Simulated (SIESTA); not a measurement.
Crystal: Hf2Te3.

```
Hf Te
1.0
     3.50283    2.02236    6.59720
    -3.50283    2.02236    6.59720
     0.00000   -4.04472    6.59720
Hf Te
4 6
Direct
  0.00000 0.00000 0.00000
  0.16046 0.16046 0.16046
  0.83954 0.83954 0.83954
  0.50000 0.50000 0.50000
  0.92228 0.57408 0.26489
  0.26489 0.92228 0.57408
  0.57408 0.26489 0.92228
  0.42592 0.73511 0.07772
  0.73511 0.07772 0.42592
  0.07772 0.42592 0.73511
```

The cell comes from a database or a generator and needn't be the stable form of this composition.

```yaml
Program: SIESTA 5.4.2
Task: single point
Functional: PBEsol
Potentials_or_basis: PseudoDojo 0.4 standard (PBEsol files)
Basis: DZP (energy shift 0.003 Ry; two zetas on semicore shells)
Grid_cutoff: 800 Ry
Energy_shift: 0.003 Ry
k_mesh: 5 × 5 × 5
Occupations: fermi-dirac, width 0.05 eV
Spin: no spin polarisation
```

On this cell: pressure -2.1 GPa; largest force 0.145 eV/Å; band gap on the k mesh none (metal or under the smearing width).

The same run follows on a disturbed copy (atoms moved at random, drawn with an rms of 0.05 Å):

```
Hf Te
1.0
     3.50283    2.02236    6.59720
    -3.50283    2.02236    6.59720
     0.00000   -4.04472    6.59720
Hf Te
4 6
Direct
  0.99955 0.00582 0.98840
  0.16221 0.16066 0.16141
  0.84326 0.83929 0.83793
  0.49760 0.51024 0.49014
  0.92188 0.57814 0.26655
  0.26459 0.92501 0.56880
  0.57015 0.27566 0.91265
  0.43395 0.73214 0.07745
  0.72764 0.08282 0.42731
  0.07690 0.41993 0.73410
```

Question: What changes?

Answer: The energy (extrapolated to zero smearing) moves by +9.0 meV/atom; pressure -2.3 GPa; largest force 0.802 eV/Å; band gap on the k mesh none (metal or under the smearing width).

Forces on the atoms (eV/Å):
```
Hf   0.154 -0.567  0.244
Hf  -0.187  0.019 -0.281
Hf  -0.072  0.010 -0.242
Hf   0.182 -0.302  0.027
Te   0.127  0.025 -0.033
Te   0.047  0.123  0.335
Te   0.215 -0.194  0.164
Te  -0.492  0.275 -0.571
Te   0.292  0.223 -0.078
Te  -0.267  0.387  0.435
```

Stress tensor (GPa, compression positive):
```
-2.92 -0.45  0.02
-0.45 -1.99 -0.16
 0.02 -0.16 -1.88
```

Caveats: short orbitals over semicore shells can move pressures by several GPa; the basis of atomic orbitals isn't converged, which shifts pressures, moduli and gaps.

Time and hardware: of two timed runs behind this (PBEsol single point; inputs of 10 atoms), the shorter needed 5.8 min of wall time and the longer 6.2 min, on one thread of Intel Xeon Platinum 8488C (Sapphire Rapids). Launch command: `siesta < Hf2Te3.fdf > Hf2Te3.out 2>&1`. The hosts were shared with other jobs.
